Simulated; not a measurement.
# ScAl₂: pressure against volume

ScAl₂, Fd-3m, a = 7.587 Å. The structure is a Materials Project entry; whether it is the stable form wasn't checked. The program: PBE, PAW, 420 eV, Γ-centred 8×8×8 mesh on 6 atoms, Gaussian smearing 0.10 eV; no spin polarisation. Symmetry fixes shape and atoms, so the cell is only scaled; pressure is positive in compression.

```tsv
V (Å³/atom)	P (GPa)
16.011	?
16.557	10.01
17.102	6.15
17.648	2.84
18.194	0.00
18.740	-2.44
19.286	-4.54
20.013	-6.87
```

Question: Take V0 = 18.194 Å³/atom, fit the third-order Birch–Murnaghan form to the other rows, and predict the missing pressure.

Answer: With the Eulerian strain f = ½[(V0/V)^(2/3) − 1] and y = P/[3f(1 + 2f)^(5/2)], the form is the line y = B0 + 1.5 B0 (B0′ − 4) f. Rows (f, y): 0.03244, 87.9; 0.02106, 87.8; 0.01026, 87.7; -0.00976, 87.5; -0.01906, 87.5; -0.03078, 87.2. Means f = 0.0006933, y = 87.600; Σ(Δf)² = 0.003004, ΣΔfΔy = 0.03016; the slope is their ratio. y = 87.59 + 10.04 f GPa, so B0 = 87.6 GPa and B0′ = 4 + 2 × (10.04)/(3 × 87.59) = 4.08. At V = 16.011, f = 0.04447, y = 88.04 and P = 14.53 GPa. The run gave 14.51 GPa, so the fit is 0.02 GPa too high, a small miss on the scale of the series.

Wall times with 6 atoms in the input, where recorded: PBE single point (7 runs), 4.4 to 6.1 s each; PBE cell relaxation, 21 s. They ran on one thread of Arm Neoverse V1. This isn't a like-for-like benchmark. The hosts were shared, so the times are rough. The program was a development build.
